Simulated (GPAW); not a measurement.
Runs of GPAW 26.7.0 on BaFeO3. The structure is cubic, space group Pm-3m (No. 221). Conventional cell: a = 4.020 Å, b = 4.020 Å, c = 4.020 Å, α = 90.00°, β = 90.00°, γ = 90.00°. Around Ba (site symmetry m-3m) lie 12 O at 2.84 Å. Fe (site symmetry m-3m) is surrounded by 6 O at 2.01 Å. O (site symmetry 4/mmm) is surrounded by 2 Fe at 2.01 Å. 

| level | U | pressure (GPa) | moment (μB) |
| --- | --- | --- | --- |
| PBEsol+U | Fe d U = 3 eV | -6.8 | 4.14 |
| PBEsol | - | -10.5 | (c) |
| PBEsol+U | Fe d U = 1 eV | -9.0 | 4.05 |
| PBEsol+U | Fe d U = 2 eV | -8.1 | (a) |
| PBEsol+U | Fe d U = 6 eV | -2.9 | 4.30 |
| PBEsol+U | Fe d U = 8 eV | (b) | 4.16 |
| PBEsol+U | Fe d U = 4 eV | -5.4 | 4.23 |

Alike in all rows: task band structure; potentials or basis PAW data sets generated in the run's folder for this functional, pw; spin collinear, ferromagnetic start; cell as given; k mesh 6 × 6 × 6; cutoff (eV) 800; smearing fermi-dirac 0.05 eV.

Question: Estimate the missing entries.

Answer: (a) 4.08; (b) -1.2; (c) 3.84.

Caveats: a cell with one magnetic atom can't hold antiferromagnetic order, which such compounds often take.

Wall time of the runs with 5 atoms in the input: PBEsol+U band structure (6 runs), 3.9 to 4.2 min each; PBEsol band structure, 4 min. They ran on one thread of Arm Neoverse V2. This isn't a like-for-like benchmark. The hosts were shared, so the times are rough.
